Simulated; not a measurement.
## InHO₂: reading a single point

```
H O In
1.0
     5.30741    0.00000    0.00000
     0.00000    4.60110    0.00000
     0.00000    0.00000    3.29947
H O In
2 4 2
Direct
  0.52000 0.21300 0.00000
  0.02000 0.78700 0.50000
  0.63600 0.01800 0.00000
  0.13600 0.98200 0.50000
  0.36200 0.47800 0.00000
  0.86200 0.52200 0.50000
  0.00000 0.26438 0.00000
  0.50000 0.73562 0.50000
```

Level: r2SCAN, no spin polarisation; 500 eV; 5×6×8 Γ-centred mesh; fermi-dirac occupations (width 0.0241 eV); the program, fixed geometry.

(1) Give the Bader charges.

(2) Metal or insulator? Give the gap.

(3) Is the cell too large or too small?

(4) What do density and ELF say about some of the short contacts?

(5) Is it stable against the elements?

(6) Where is the largest force?

(7) Which orbitals make up the band edges?

Origin: a database entry at a rescaled volume.

Results:

(1) Bader charges in e: In +1.98, H +0.62, O -1.30. In the mean In gives up most and O takes most.

(2) The gap is 2.54 eV, direct at the points sampled. A semilocal functional usually gives too small a gap.

(3) The pressure is -3.4 GPa (compression positive), so with the atoms held at these fractions the cell would first shrink; the forces are large, so a full relaxation may end otherwise. The principal stresses -5.6, -3.2, -1.4 GPa differ, so its shape would change too.

(4) H–O at 1.09 Å: least valence density 1.66 e/Å³ and ELF 0.92 there, a shared, covalent-like contact. In–O at 2.16 Å: least valence density 0.51 e/Å³ and ELF 0.15 there. Both are smooth PAW fields, read partly inside the augmentation spheres.

(5) -1.56 eV an atom against the elements' usual phases (free molecules for gases, crystals otherwise, with no correction for O₂ or N₂), so it is bound against them; other compounds may still compete. Relaxing would lower it.

(6) The largest is on O4 (and as large on other atoms): 1.09 eV/Å, components (-0.52, -0.95, 0.00). It makes 6° with the line to a nearest neighbour, H2 at 1.09 Å, pointing towards it.

(7) Within 0.7 eV of the edges, the states project mainly on O p (95 %) below the gap and on In s (52 %) and O s (26 %) above it.

Time and hardware: the run behind this (8 atoms in its input) took 93 s of wall time on one thread (processor not recorded). The program was a development build.
